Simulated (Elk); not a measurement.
An Elk run on NdN with settings drawn from a wide range, so not all are converged; totals and levels move with the basis, and no second program has checked them. The calculation used DFT, PBE, all-electron APW+lo, Dirac cores, scalar-relativistic bands (Elk 11.2.3 with local patches). Elk's input is in atomic units.

Command: `OMP_NUM_THREADS=1 elk` The run took 2.4 min on 1 thread of Arm Neoverse V1, on a shared host, peak memory 0.07 GiB.

```
tasks
  0
  110
  115
  15
  10
  21

xctype
  20

rgkmax
  9

gmaxvr
  10

lmaxapw
  10

lmaxo
  5

lmaxi
  3

nrmtscf
  1.5

nempty
  12

epspot
  1e-05

epsengy
  1e-05

maxscl
  60

swidth
  0.008

stype
  3

lradstp
  2

mixtype
  1

hmaxvr
  6

reducebf
  0.5

spinpol
  .true.

tforce
  .true.

autolinengy
  .true.

sppath
  './'

avec
  0.00000000000 4.88115100105 4.88115100105
  4.88115100105 0.00000000000 4.88115100105
  4.88115100105 4.88115100105 0.00000000000

atoms
  2
  'Nd.in'
  1
  0.500000000000 0.500000000000 0.500000000000   0.000 0.000 -1.000
  'N.in'
  1
  0.000000000000 0.000000000000 0.000000000000   0.000 0.000 0.000

ngridk
  8 8 8

wplot
  120 100 1
  -0.55 0.3

plot1d
  8 30
  0.0000000000 0.0000000000 0.0000000000
  0.5000000000 0.0000000000 0.5000000000
  0.6250000000 0.2500000000 0.6250000000
  0.3750000000 0.3750000000 0.7500000000
  0.0000000000 0.0000000000 0.0000000000
  0.5000000000 0.5000000000 0.5000000000
  0.5000000000 0.2500000000 0.7500000000
  0.5000000000 0.0000000000 0.5000000000
```

Muffin-tin radii in the species files: N 1.74, Nd 2.71 bohr.

The cell comes from COD entry 1537963, which wasn't checked; take it as a given geometry. The listed cell was then made from it by scaling, straining or moving an atom.

What does the run give?

It stopped with an error (60 SCF iterations).
```
Warning(occupy): minimum eigenvalue less than minimum linearisation energy :   -7.414469942      -3.487800000
 for s.c. loop 4
Warning(linengy): could not find 4 linearisation energies in s.c. loop 5
Warning(occupy): minimum eigenvalue less than minimum linearisation energy :   -16290.64843      -3.487800000
 for s.c. loop 5
Warning(occupy): could not find Fermi energy
Warning(rhonorm): total charge density incorrect for s.c. loop 5
 Calculated :    64.98587173
 Required   :    67.00000000
```
